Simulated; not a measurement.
Two states of CuF₂

```yaml
crystal:
  lattice:
    - [3.34487, 4.61853, 0.00000]
    - [-2.80048, 4.61853, 4.64059]
    - [0.54439, 0.00000, 4.64059]
  atoms:
    - { symbol: Cu, position: [0.00000, 0.00000, 0.00000] }
    - { symbol: Cu, position: [0.50000, 0.50000, 0.50000] }
    - { symbol: Cu, position: [0.00000, 0.50000, 0.00000] }
    - { symbol: Cu, position: [0.50000, 0.00000, 0.50000] }
    - { symbol: F, position: [0.12875, 0.16805, 0.12705] }
    - { symbol: F, position: [0.62875, 0.66805, 0.62705] }
    - { symbol: F, position: [0.16805, 0.62875, 0.57615] }
    - { symbol: F, position: [0.66805, 0.12875, 0.07615] }
    - { symbol: F, position: [0.37125, 0.33195, 0.37295] }
    - { symbol: F, position: [0.87125, 0.83195, 0.87295] }
    - { symbol: F, position: [0.33195, 0.87125, 0.92385] }
    - { symbol: F, position: [0.83195, 0.37125, 0.42385] }
```

Level: r2SCAN, with U_eff = 6.06 eV on Cu d (all-electron-ortho-atomic projectors); 500 eV; 5×5×5 Γ-centred mesh; tetrahedron occupations; fixed geometry.

State A: Cu1 down, Cu2 down, Cu3 up, Cu4 up (collinear spin). State B: Cu1 up, Cu2 down, Cu3 up, Cu4 down (collinear spin).

Q: Compare the two self-consistent states.

A: State A is lower by 1.8 meV an atom at zero smearing.

| state | free energy (meV/atom) | largest moment in a small sphere (μB) | net moment (μB/cell) | gap on mesh (eV) | pressure (GPa) | largest force (eV/Å) |
| --- | --- | --- | --- | --- | --- | --- |
| A | 0.0 | 0.84 | 0.00 | 4.15 | -4.5 | 0.05 |
| B | 1.8 | 0.85 | 0.00 | 4.08 | -4.5 | 0.05 |

Origin: a database entry at a rescaled volume. Caveats: empty levels are not fully converged; an odd or shifted mesh can miss the band edges, so this level's true gap may be smaller; forces and stress under tetrahedra may miss the slope of the energy.

Run times: of two timed runs behind this (inputs of 12 atoms), the shorter took 3.7 min of wall time and the longer 6.2 min, on 2 threads (processor not recorded). The program was a development build.
